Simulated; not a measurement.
**TcRu: the effect of target pressure**

Crystal: TcRu.

```
Ru Tc
1.0
     2.72486    0.00000    0.00000
    -1.36243    2.35980    0.00000
     0.00000    0.00000    4.31289
Ru Tc
1 1
Direct
  0.33333 0.66667 0.50000
  0.00000 0.00000 0.00000
```

The cell comes from a database or a generator and needn't be the stable form of this composition.

Alike in all runs:

```yaml
Program: an electronic-structure code
Task: relaxation of cell and atoms
Functional: PBE
Potentials_or_basis: built-in PAW earlier set
Cutoff: "500 eV (not typed: the program's choice for these potentials)"
k_mesh: 11 × 11 × 6
Occupations: fermi-dirac, width 0.05 eV
Spin: no spin polarisation
```

Each run relaxes the cell or the atoms first.

```csv
target pressure,relaxed volume (Å³/atom)
0 GPa,14.06
2 GPa,13.97
5 GPa,13.85
10 GPa,?
20 GPa,13.29
30 GPa,12.97
```

**Question.** What does the run with target pressure 10 GPa give?

**Answer.** Relaxed volume 13.65 Å³/atom.

Worked out: In Murnaghan's law V^(-B') rises as a straight line in P. The other rows fit best with B' = 3.2, V0 = 14.06 Å³/atom and B0 = 326 GPa, which gives 13.65 Å³/atom at 10 GPa, against the run's 13.65.

Caveats: the plane-wave basis is chosen anew once the cell has moved, so the energies of steps on either side of that aren't comparable.

Run times: 6 timed runs behind this (PBE cell relaxation; inputs of 2 atoms) took 3.2 to 4.8 s of wall time each (median 4.1 s), on 2 threads of AMD EPYC 9R45 (Zen 5). Launch command: `dft run input.yaml --threads 2 --pin off --max-ram 5632MiB --backend cpu --events-out ev --progress --plain --runs-dir out`. The hosts were shared, and the program was a development build.
